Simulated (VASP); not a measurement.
Crystal: YNiC2.

```
Y Ni C
1.0
     3.61052    0.00000    0.00000
     0.00000    2.24280    2.99123
     0.00000   -2.24280    2.99123
Y Ni C
1 1 2
Direct
  0.00000 0.00314 0.00314
  0.50000 0.61343 0.61343
  0.50000 0.15059 0.45584
  0.50000 0.45584 0.15059
```

The cell is a database's computed one.

Base run:

- Program: VASP 6.6.1
- Functional: rSCAN
- Potentials or basis: VASP PAW PBE potentials, release 64 (Y_sv, Ni, C)
- Cutoff: 520 eV
- k mesh: 7 × 8 × 8
- Occupations: fermi-dirac, width 0.05 eV
- Spin: collinear spin, ferromagnetic start
- Starting moments: [0.0, 1.0, 0.0, 0.0] μB

Its results: pressure -0.7 GPa; net moment 0.00 μB per cell; largest force 0.190 eV/Å.

The run is repeated on the same cell with these changes: functional from rSCAN to SCAN; further incar settings from ALGO = Normal; EDIFF = 1e-06 to ALGO = Normal; EDIFF = 1e-06; NBANDS = 26. What comes out?

Pressure -1.1 GPa; net moment 0.00 μB per cell; largest force 0.192 eV/Å.

Caveats: the PAW data sets were made with another functional, which shifts forces and pressure a little.

Wall time of the runs with 4 atoms in the input: SCAN band structure, 9 min; rSCAN band structure, 9.2 min. They ran on one MPI rank of Intel Xeon 6975P-C (Granite Rapids). Launch command: `mpirun -np 1 vasp_std > vasp.out`. The times give a sense of scale, and aren't a controlled comparison. The hosts were shared with other jobs.
